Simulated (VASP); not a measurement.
Set up this calculation in VASP 6.6.1, as the native input.

* Task: relaxation of cell and atoms
* Functional: PBE
* Potentials or basis: VASP PAW PBE potentials, release 64 (As_GW, Ga_d_GW)
* Cutoff: 630 eV
* k mesh: 8 × 8 × 4
* Occupations: fermi-dirac, width 0.05 eV
* Spin: no spin polarisation
* Further INCAR settings: ALGO = Normal; EDIFF = 1e-07; IBRION = 2; EDIFFG = -0.005; NSW = 40; ISIF = 3

The structure of GaAs lies in POSCAR:

```
GaAs
1.0
    3.9935904432      0.0000000000      0.0000000000
   -1.9967952216      3.4585507761      0.0000000000
    0.0000000000      0.0000000000      6.5861091900
As Ga
2 2
Direct
    0.6666666667      0.3333333333      0.8740159000
    0.3333333333      0.6666666667      0.3740159000
    0.6666666667      0.3333333333      0.4999841000
    0.3333333333      0.6666666667      0.9999841000
```

Measurements of this composition are mostly on another form, of space group No. 216.

These files were run (other wordings do the same):

INCAR

```
PREC     = Accurate       # precision mode
ENCUT    = 630            # plane-wave cutoff, eV
EDIFF    = 1E-7           # SCF threshold, eV
ISMEAR   = -1             # smearing method
SIGMA    = 0.05           # smearing width, eV
LREAL    = False          # projectors in reciprocal space
LASPH    = True           # aspherical terms in the spheres
NELM     = 100            # most SCF steps
ALGO     = Normal         # electronic algorithm
ISIF     = 3              # what is computed and relaxed
LWAVE    = False          # write WAVECAR
LCHARG   = False          # write CHGCAR
GGA      = PE             # functional
IBRION   = 2              # ionic algorithm
NSW      = 40             # ionic steps
EDIFFG   = -0.005         # ionic threshold
```

KPOINTS

```
Automatic mesh
0
Gamma
  8 8 4
```

Potentials or basis: VASP PAW PBE potentials, release 64 (As_GW, Ga_d_GW).

The run is started by

```sh
$ cat potpaw_PBE.64/As_GW/POTCAR potpaw_PBE.64/Ga_d_GW/POTCAR > POTCAR
$ mpirun -np 1 vasp_std > vasp.out
```

It gave:

```json
{
 "Relaxed volume": "23.65 Å³/atom",
 "Relaxed cell": "a = 4.047 Å, b = 4.047 Å, c = 6.670 Å, α = 90.00°, β = 90.00°, γ = 120.00°",
 "Space group after relaxing (to 0.05 Å)": "P6_3mc (No. 186)",
 "Energy gained by relaxing": "7.3 meV/atom",
 "Ionic steps": "6",
 "Pressure after relaxing": "0.0 GPa",
 "Largest force after relaxing": "0.004 eV/Å",
 "Band gap on the k mesh": "0.18 eV, direct"
}
```

Run time: 3.4 min on 1 thread of AMD EPYC 9R45 (Zen 5) (shared host), peak memory 0.27 GiB.
